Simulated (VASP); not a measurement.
# Find the fault: PbSe, RPA pressure from two volumes

PbSe, Fm-3m (no. 225), 2 atoms in the cell. PBE, RPA total energies; PAW potentials Pb_d_GW, Se_GW (PBE set).

VASP stops with «VASP internal routines have requested a change of the k-point set. Unfortunately, this is only possible if NPAR=number of nodes. Please remove the tag NPAR from the INCAR file and restart the calculation».

The input:

INCAR.step1:
```
SYSTEM = PbSe
ALGO = Normal
EDIFF = 1E-8
ENCUT = 250
GGA = PE
ISMEAR = 0
KPAR = 4
LASPH = .TRUE.
LCHARG = .FALSE.
LREAL = .FALSE.
LWAVE = .TRUE.
PREC = Accurate
SIGMA = 0.05
```

INCAR.step2:
```
SYSTEM = PbSe
AEXX = 1.0
AGGAC = 0.0
ALDAC = 0.0
ALGO = Eigenval
EDIFF = 1E-8
ENCUT = 250
GGA = PE
HFRCUT = -1
ISMEAR = 0
KPAR = 4
LASPH = .TRUE.
LCHARG = .FALSE.
LHFCALC = .TRUE.
LREAL = .FALSE.
LWAVE = .FALSE.
NELM = 1
PREC = Accurate
PRECFOCK = Fast
SIGMA = 0.05
```

INCAR.step3:
```
SYSTEM = PbSe
ALGO = ACFDT
EDIFF = 1E-8
ENCUT = 250
ESF_SPLINES = .TRUE.
GGA = PE
ISMEAR = 0
LASPH = .TRUE.
LCHARG = .FALSE.
LREAL = .FALSE.
LWAVE = .FALSE.
NCORE = 4
NOMEGA = 12
PREC = Accurate
PRECFOCK = Fast
SIGMA = 0.05
```

KPOINTS.step1:
```
Automatic mesh
0
Gamma
  6 6 6
  0 0 0
```

KPOINTS.step3:
```
Automatic mesh
0
Gamma
  2 2 2
  0 0 0
```

POSCAR:
```
PbSe
1.0
    0.0000000000      3.0297322296      3.0297322296
    3.0297322296      0.0000000000      3.0297322296
    3.0297322296      3.0297322296      0.0000000000
Pb Se
1 1
Direct
    0.0000000000      0.0000000000      0.0000000000
    0.5000000000      0.5000000000      0.5000000000
```

Commands (each step's output is kept before the next begins):
```
cat potpaw_PBE.64/Pb_d_GW/POTCAR potpaw_PBE.64/Se_GW/POTCAR > POTCAR
cp INCAR.step1 INCAR
cp KPOINTS.step1 KPOINTS
mpirun -np 4 vasp_std > vasp.out
cp INCAR.step2 INCAR
mpirun -np 4 vasp_std > vasp.out
rm WAVECAR CHG
cp INCAR.step3 INCAR
cp KPOINTS.step3 KPOINTS
mpirun -np 4 vasp_std > vasp.out
```

## Answer

Cause: bands spread over cores in a many-body step. The many-body routines change the set of k points, which VASP can't do with NCORE above 1.

Changes that mend it:
```
(step 3)
- NCORE = 4
```

Cost: 3 timed runs behind this (inputs of 2 atoms; 1 unconverged or failed) lasted 2.4 min to 4.5 h of wall time each, on 4 MPI ranks of Intel Xeon Platinum 8259CL (Skylake/Cascade Lake). Among them: PBE relaxation, 4.5 h. The hosts were shared with other jobs, which can slow a run.
